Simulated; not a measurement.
**ZrPt under changes of volume**

One of the cells (19.126 Å³/atom); the others are scaled copies at fixed shape and fractional positions:

```
Pt Zr
1.0
     1.71666   -5.20341    0.00000
     1.71666    5.20341    0.00000
     0.00000    0.00000    4.28243
Pt Zr
2 2
Direct
  0.40774 0.59226 0.25000
  0.59226 0.40774 0.75000
  0.14125 0.85875 0.25000
  0.85875 0.14125 0.75000
```

The cell comes from a database or a generator and needn't be the stable form of this composition.

| Property | Result |
| --- | --- |
| Program | unnamed code |
| Functional | PBE |
| Potentials or basis | built-in PAW |
| Cutoff | 420 eV (not typed: the program's choice for these potentials) |
| k mesh | 8 × 8 × 6 |
| Occupations | fermi-dirac, width 0.05 eV |
| Spin | no spin polarisation |

```tsv
volume (Å³/atom)	energy over the lowest point (meV/atom)	pressure (GPa)	largest force (eV/Å)
17.979	60.44	15.0	0.193
18.361	30.44	10.3	0.147
18.744	11.08	6.1	0.106
19.126	1.26	2.3	0.069
19.509	0.00	-1.1	0.036
19.891	?	?	?
20.274	19.74	-6.9	0.028
```

What does the run at 19.891 Å³/atom give?

Energy over the lowest point 6.42 meV/atom; pressure -4.2 GPa; largest force 0.032 eV/Å.

Worked out: A Birch-Murnaghan fit of order 3 (a polynomial in V^(-2/3)) to the other rows has its minimum at 19.38 Å³/atom with B0 = V·E''(V) = 169 GPa and B' = 4.5 at fixed shape and positions, which overstates the stiffness. It gives 6.42 meV/atom at 19.891 Å³/atom, against the run's 6.42, and -dE/dV = -4.2 GPa, against -4.2.

Energies are extrapolated to zero smearing.

Time and hardware: 7 timed runs behind this (PBE single point; inputs of 4 atoms) took 4.5 to 6.1 s of wall time each (median 5.8 s), on 2 threads of Arm Neoverse V2. Launch command: `dft run input.yaml --threads 2 --pin off --max-ram 5120MiB --backend cpu --events-out ev --progress --plain --runs-dir out`. The hosts were shared, and the program was a development build.
